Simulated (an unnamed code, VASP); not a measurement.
**AlAs: VASP beside the unnamed code**

```xyz
4
Lattice="3.7258 0.0000 0.0000 -1.8629 3.2267 0.0000 0.0000 0.0000 5.7220" Properties=species:S:1:pos:R:3 pbc="T T T"
Al    0.0000    0.0000    2.7179
Al    0.0000    0.0000   -0.1432
As    1.8629    1.0756    4.4347
As    0.0000    2.1511    1.5737
```

Alike in both runs: task single point; functional PBEsol; k mesh 12 × 12 × 6; occupations gaussian, width 0.1 eV; no spin polarisation.

|  | VASP | unnamed code |
| --- | --- | --- |
| version | VASP 6.6.1 | unnamed code |
| potentials or method | VASP PAW PBE potentials, release 64 (Al, As) | scalar-relativistic, plane waves, PAW |
| plane-wave cutoff (eV) | 520 | 420 |
| valence electrons in the cell | 16 | 36 |

The unnamed code gave:

* gap on the k mesh at the Fermi level (eV): none
* pressure (GPa): 8.0
* largest component of the traceless stress (GPa): 1.75
* rms of the force components (eV/Å): 0.533

Question: What did VASP give for the same quantities?

Answer: gap on the k mesh at the Fermi level (eV): none; pressure (GPa): 8.4; largest component of the traceless stress (GPa): 1.64; rms of the force components (eV/Å): 0.545.

Atom by atom the forces differ by 0.012 eV/Å (rms over components). A gap of «none» marks a metal or a gap that the smearing closes. With one functional, cell and mesh, what is left measures potentials, basis and numerics. The two sets of potentials don't hold the same shells in valence.

Caveats: the PAW data sets were made with another functional, which shifts forces and pressure a little (VASP).

Time and hardware:

- unnamed code: 20 s of wall time on 1 thread (processor not recorded), started by `dft run input.yaml --threads 1 --pin off --max-ram 1331MiB --backend cpu --events-out ev --progress --plain --runs-dir out`.

Each time is that of a single run on a host shared with other jobs, which can slow it. A run may also have computed things that aren't shown. The unnamed code was a development build.
